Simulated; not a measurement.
# Si3C3O: the cost of one run

Program: an electronic-structure code. Level of theory: DFT PBEsol, scalar-relativistic, plane waves, PAW. These are calculated values, not measurements.

The COD entry's cell or inner coordinates are ideal or old and differ from later refinements, so a difference from it is no clean test against experiment.

4 further runs of the same task are left out: 4 set aside as unsound or not needed.

**1. Starting point**

Symmetry: P3m1, No. 156, trigonal system. Conventional cell: a = 3.081 Å, b = 3.081 Å, c = 22.659 Å, α = 90.00°, β = 90.00°, γ = 120.00°. Around C (site symmetry 3m) lie 3 Si at 1.89 Å. Around Si (site symmetry 3m) lie 4 C at 1.89 Å. C (site symmetry 3m) is surrounded by 4 Si at 1.87 to 1.89 Å. Si (site symmetry 3m) is surrounded by 4 C at 1.87 to 1.97 Å. Around C (site symmetry 3m) lie 4 Si at 1.85 to 1.97 Å. Si (site symmetry 3m) is surrounded by 3 C at 1.85 Å.

Coordinates:

```xyz
6
Lattice="3.0806 0.0000 0.0000 -1.5403 2.6679 0.0000 0.0000 0.0000 22.6595" Properties=species:S:1:pos:R:3 pbc="T T T"
C     0.0000    0.0000    8.5000
Si    0.0000    1.7786    9.1288
C     0.0000    1.7786   11.0153
Si    1.5403    0.8893   11.5939
C     1.5403    0.8893   13.5666
Si    0.0000    0.0000   14.0742
```

Miller indices refer to the conventional cell of the relaxed bulk, F-43m (No. 216): a = 4.357 Å, b = 4.357 Å, c = 4.357 Å, α = 90.00°, β = 90.00°, γ = 90.00°.

It is a (111) slab, 5.7 Å thick as cut, with 17 Å of vacuum; its outer planes are Si (top) and C (bottom). An earlier relaxation, lower half held, gave -2601.9367 eV, work function 4.03 eV (top face), 6.65 eV (bottom face), dipole along +c 0.119 e·Å per cell.

**2. O at the top (Si) site**

With the adsorbate the run is spin-polarised.

Contents of input.yaml:

```yaml
crystal:
  lattice:
    - [3.0806203173, 0.0, 0.0]
    - [-1.5403101587, 2.6678954542, 0.0]
    - [0.0, 0.0, 24.6594609016]
  atoms:
    - { symbol: C, position: [0.0, 0.0, 0.3446952889] }
    - { symbol: Si, position: [0.3333333333, 0.6666666667, 0.3701958054] }
    - { symbol: C, position: [0.3333333333, 0.6666666667, 0.4466973548] }
    - { symbol: Si, position: [0.6666666667, 0.3333333333, 0.4701594196] }
    - { symbol: C, position: [0.6666666667, 0.3333333333, 0.5501572501] }
    - { symbol: Si, position: [0.0, 0.0, 0.5707436238] }
    - { symbol: O, position: [0.0, 0.0, 0.6429268725], spin: 2.0 }
basis:
  ecutwfc: 420
kpoints:
  mp_grid: { grid: [9, 9, 1] }
hamiltonian:
  xc: pbesol
scf:
  occupations: { method: gaussian, width: 0.05 }
output:
  forces: true
  eigenvalues: true
  populations: true
  write_density: true
  write_potential: true
  elf: true
  volumetric_format: npy
magnetization:
  spin_polarized: true
relax:
  adjacent_minimum: "off"
  f_tol: 0.03
  max_steps: 70
  constraints: [{ sites: [0, 1, 2] }]
efield:
  axis: 3
  dipole_correction: true
  ramp_width: 0.04
```

Started as:

```sh
$ dft run input.yaml --threads 1 --pin off --max-ram 2560MiB --backend cpu --events-out ev --progress --plain --runs-dir out
```

What time and memory should one allow on 1 thread of Intel Xeon 6975P-C (Granite Rapids), shared host?

About 53 s, with a peak of 0.53 GiB.
